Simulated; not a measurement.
**GaAs with Sn replacing As: Gradients around a point defect**

Defect: Sn replacing As, cell charge -1, 54 atoms; a supercell of GaAs (zinc blende type, F-43m) built from a structure deposited in the COD, with the ions relaxed around the defect (PBE).

```cif
data_Ga27SnAs26
_symmetry_space_group_name_H-M 'F-43m'
_symmetry_Int_Tables_number 216
_cell_length_a 16.9611
_cell_length_b 16.9611
_cell_length_c 16.9611
_cell_angle_alpha 90.000
_cell_angle_beta 90.000
_cell_angle_gamma 90.000
loop_
_atom_site_label
_atom_site_type_symbol
_atom_site_symmetry_multiplicity
_atom_site_Wyckoff_symbol
_atom_site_fract_x
_atom_site_fract_y
_atom_site_fract_z
Ga1 Ga 16 e 0.4146 0.0854 0.4146
Ga3 Ga 24 g 0.7500 0.0827 0.7500
Ga5 Ga 48 h 0.7493 0.9166 0.5834
Ga14 Ga 4 d 0.7500 0.7500 0.7500
Ga18 Ga 16 e 0.0834 0.5834 0.9166
Sn Sn 4 a 0.5000 0.0000 0.5000
As29 As 48 h 0.6675 0.0007 0.6675
As32 As 16 e 0.8335 0.8335 0.6665
As36 As 16 e 0.1669 0.6669 0.8331
As42 As 24 f 0.0000 0.6669 0.0000
```

One atom of each set is listed; the run and its k-mesh use a cell of 54 atoms with edges of 11.99, 11.99, 11.99 Å.

The numbers come from a DFT calculation (PBE, plane waves and PAW, scalar-relativistic, 420 eV cutoff, Γ-centred 2×2×2 k-points, Fermi–Dirac smearing 0.01 eV, cell charge -1).

Conventions: |V_zz| ≥ |V_yy| ≥ |V_xx|, η = (V_xx − V_yy)/V_zz, C_Q = eQV_zz/h.

Moments used: Q(69Ga) = 171.0 mb; Q(75As) = 311.0 mb. A dash for C_Q marks nuclei without such a moment.

**Question.** What gradients do the nuclei at and around the defect feel?

**Answer.** The run is not spin-polarised.

```
site  atoms alike  distance (Å)  V_zz (10²¹ V/m²)     η  C_Q (MHz)
  Sn            1          0.00              0.00     –          –
 Ga1            4          2.51             -6.08  0.00      -25.1
As29           12          4.02             -3.50  0.21      -26.3
 Ga5           12          4.68             -0.56  0.58      -2.33
As42            6          5.65             -0.34  0.68      -2.54
 Ga3            6          6.16              1.39  0.50       5.74
As32            4          6.92              0.34  0.00       2.52
As36            4          6.92              0.58  0.00       4.38
Ga18            4          7.34             -0.12  0.00     -0.512
Ga14            1          7.34              0.00     –          0
```

In the pure host every site is cubic and has no gradient, so all of these come from the defect and its images.

The impurity has 4 Ga at 2.51 Å. Its isomer shift, from the density at the nucleus and a line fitted to measured compounds (rms miss 0.12 mm/s), is 1.66 mm/s against SnO₂, with ΔE_Q = 0.00 mm/s.

The defect repeats with the cell of 54 atoms, so it feels its images. Ga3, As32, As36, Ga18 and Ga14 lie about as near to a second image as to the first, so V_zz and η there (zeros too) aren't those beside a lone defect. The relaxation keeps the site symmetry -43m of the start, so the impurity can't leave its site; a start off the site could end lower. The gap on the mesh is only 0.25 eV, so the electronic state itself may be unsound. A uniform background compensates the cell's charge. With a gap of 0.2 eV on this mesh, small gradients can still move by 0.1 × 10²¹ V/m² or more as the k-mesh gets denser.

A run of the calculation behind this (54 atoms in its input) took 2.5 min of wall time on 4 threads of Arm Neoverse V2, with a peak memory of 5.9 GiB. Command: `dft run input.yaml --threads 4 --pin off --max-ram 8192MiB --backend cpu --events-out ev --progress --plain --runs-dir out`. The machine was shared, and the program was a development build.
